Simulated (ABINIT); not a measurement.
A run of ABINIT 10.8.3 (patched build) is set up as follows.

The input run.abi:

```
# Pseudopotentials
pp_dirpath "./"
pseudos "Bi.GGA_PBE-JTH.xml, O.GGA_PBE-JTH.xml"

# Structure
acell 3*1.0
rprim
     3.7792605227     2.1819570802     5.9003460906
    -3.7792605227     2.1819570802     5.9003460906
     0.0000000000    -4.3639141604     5.9003460906
ntypat 2
znucl 83 8
natom 2
typat 1 2
xred
     0.0072720000     0.0072720000     0.0072720000
     0.2677280000     0.2677280000     0.2677280000

# Plane-wave basis
ecut 28.0
pawecutdg 50.0
pawxcdev 0

# k points
kptopt 1
ngkpt 8 8 8
nshiftk 1
shiftk 0.0 0.0 0.0

# Exchange and correlation
ixc 14

# Bands and occupations
nband 15
occopt 3
tsmear 0.00183747

# SCF cycle
nstep 100
tolvrs 1.0e-9

# Output
iomode 3
prtwf 0
prtden 0
prteig 0
prtebands 0
enunit 2
```

Potentials or basis: JTH PAW PBE v2.0.

Command:

```sh
$ abinit run.abi > log 2>&1
```

(1) What does it give for the largest force?

(2) What does it give for the band gap on the k mesh?

(3) What does it give for the pressure?

Answers

(1) 0.004 eV/Å.

(2) none (metal or under the smearing width).

(3) 1.3 GPa.

Caveat: the PAW data sets were made with another functional, which shifts forces and pressure a little; spin-orbit coupling is left out, which moves the levels of the heavy elements; an odd number of electrons without spin polarisation forces a metal; a magnetic or distorted state may lie lower.

A run of the revPBE single point behind this (2 atoms in its input) took 1.7 min (wall time) on one thread of Arm Neoverse V1. The host was shared with other jobs, which can slow a run.
